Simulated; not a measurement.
ZnCdSeS (P3m1) from a database of computed structures, relaxed with r2SCAN, was run in a PAW code under altered settings. All numbers are computed, without spin polarisation but where a row says otherwise.

```
Zn Cd Se S
1.0
     4.04293    0.00000    0.00000
    -2.02147    3.50128    0.00000
     0.00000    0.00000    6.77304
Zn Cd Se S
1 1 1 1
Direct
  0.33333 0.66667 0.99046
  0.00000 0.00000 0.51828
  0.33333 0.66667 0.35146
  0.00000 0.00000 0.89180
```

The base run's other keys:
```yaml
kpoints:
  mp_grid: { grid: [6, 6, 2] }
hamiltonian:
  xc: hse06
scf:
  occupations: { method: fixed }
  n_extra_bands: 5
```

It takes 17 iterations with 1883 plane waves at 420 eV and 14 k points, and leaves a mean stress of +0.64 GPa. The gap over this mesh is 1.663 eV. It ran on 4 threads of Intel(R) Xeon(R) 6975P-C (Granite Rapids), on a shared host.

Outcomes, with energy and stress as changes against the base:
```
                                 setting    outcome  ΔF (meV/atom)  Δ mean stress (GPa)  gap on the mesh (eV)  iterations  wall time
PBE hybrid, exx coeff 0.3, omega 0.1 1/Å  converged              –                 -0.3                 2.234          21       30 s
   PBE hybrid, exx coeff 1.0, unscreened  converged              –                 -2.7                 7.858          27       38 s
PBE hybrid, exx coeff 0.3, omega 0.3 1/Å  converged              –                  0.0                 1.651          18       29 s
               scf.exx.q_mesh: [3, 3, 3]    refused              –                    –                     –           –     0.54 s
    scf.convergence.dr2_threshold: 1e-12  converged            0.0                  0.0                 1.663          22       31 s
```
A dash marks a value that wasn't obtained or can't be compared. Stress is positive in compression. The base took 30 s. The base's mesh is coarse for a hybrid, so its own values aren't converged.

- PBE hybrid, exx coeff 0.3, omega 0.1 1/Å. That is 30 % exact exchange, screened with ω = 0.1 1/Å, against HSE06's 25 % screened at 0.208 1/Å. The mean stress moves by -0.3 GPa and the gap on the mesh by +0.570 eV (to 2.234). Totals of different functionals aren't comparable. The program warns that on this mesh the truncation of the exchange isn't bounded, so part of the change can be an error of the mesh.
- PBE hybrid, exx coeff 1.0, unscreened. That is 100 % exact exchange, at all ranges, against HSE06's 25 % screened at 0.208 1/Å. The mean stress moves by -2.7 GPa and the gap on the mesh by +6.195 eV (to 7.858). Totals of different functionals aren't comparable.
- PBE hybrid, exx coeff 0.3, omega 0.3 1/Å. That is 30 % exact exchange, screened with ω = 0.3 1/Å, against HSE06's 25 % screened at 0.208 1/Å. The mean stress moves by 0.0 GPa and the gap on the mesh by -0.012 eV (to 1.651). Totals of different functionals aren't comparable.
- scf.exx.q_mesh: [3, 3, 3]. It is rejected at once. Error: invalid value for `scf.exx.q_mesh`: must divide elementwise kpoints.mp_grid.grid

Within 1 meV an atom, 0.1 GPa and 0.005 eV of the base stay: scf.convergence.dr2_threshold: 1e-12.

Spin-orbit coupling is left out.

The stress of a hybrid is loosely converged in these runs.

The meshes of the hybrids are coarse, so their gaps aren't converged to the digits shown.
